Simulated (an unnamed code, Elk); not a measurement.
# Core levels of PrS

```
Pr S
1.0
     0.00000    2.87000    2.87000
     2.87000    0.00000    2.87000
     2.87000    2.87000    0.00000
Pr S
1 1
Direct
  0.00000 0.00000 0.00000
  0.50000 0.50000 0.50000
```

Atoms are numbered in the order listed.

The cell is COD entry 1541612, as deposited and not checked against the literature; nothing was relaxed.

Where the f shell is localised, expect the real compound to differ from this run without U.

Runs of this kind can end on a higher state of the open shell or of the magnetic order, so this needn't be the ground state of the method.

All numbers below come from Elk 11.2.3 with local patches, DFT, PBE, all-electron APW+lo, Dirac cores, scalar-relativistic bands.

The runs use a Γ-centred 10×10×10 k mesh, Fermi–Dirac smearing of 0.0816 eV, R·Kmax = 8 on the mean sphere radius, lmax = 10, spin-polarised from start moments Pr1 up, ending with a cell moment of 2.44 μB; local orbitals for empty d or f shells were added to the species files; the unnamed code's LAPW agrees with Elk's plain run of this crystal in finding no gap and within 0.2 μB a magnetic atom in the moment (where the two part, Elk's levels and gaps are left out).

Levels are Kohn–Sham eigenvalues in eV below the Fermi level. Cores are solved by the Dirac equation on point nuclei, without Breit or QED terms; the bands are scalar-relativistic. These are initial-state values: measured binding energies are usually larger (except deep s levels of the heaviest atoms), while splittings and shifts carry over better.

Pr1 (sphere radius 2.80 bohr, 56.87 e inside): 1s 41778.6, 2s 6717.3, 2p1/2 6348.1, 2p3/2 5865.8, 3s 1449.02, 3p1/2 1292.07, 3p3/2 1196.54, 3d3/2 922.84, 3d5/2 902.25, 4s 287.27, 4p1/2 228.49, 4p3/2 207.84, 4d3/2 111.30, 4d5/2 107.66
S2 (sphere radius 2.20 bohr, 14.62 e inside): 1s 2400.2, 2s 206.32, 2p1/2 151.94, 2p3/2 150.68

Task: What are the spin–orbit splittings of the core shells of S2?

Result: 2p 1.3 eV.

Wall times with 2 atoms in the input: unnamed code, 2.1 min on one thread (processor not recorded). Some hosts were shared, and the unnamed code was a development build.
